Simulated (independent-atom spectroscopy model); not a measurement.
# Electron backscattering and penetration of Nb₅Ni₄P₄

Material: Nb₅Ni₄P₄, density 7.867 g/cm³ (from a cell in the Crystallography Open Database). Simulated by single-scattering Monte Carlo in a thick homogeneous target (6000 tracks per energy, so values carry statistical noise): Dirac partial-wave elastic cross sections of free atoms and continuous slowing down by the Joy-Luo formula, without straggling or secondary electrons. Tracks are followed down to 3 % of the beam energy or 100 eV, whichever is larger.

Beam tilt 0° from the normal.

```tsv
beam (keV)	backscatter coefficient	mean exit energy / beam energy	depth holding 99 % of tracks (nm)	median deposition depth (nm)	radius holding 90 % of exits (nm)
5	0.31	0.70	120	39	65
25	0.33	0.70	1600	520	920
50	0.32	0.68	5300	1600	3100
```

Run: 3.0 s of CPU time on 1 thread of Intel(R) Xeon(R) Processor @ 2.60GHz (shared host), peak memory 0.87 GiB.
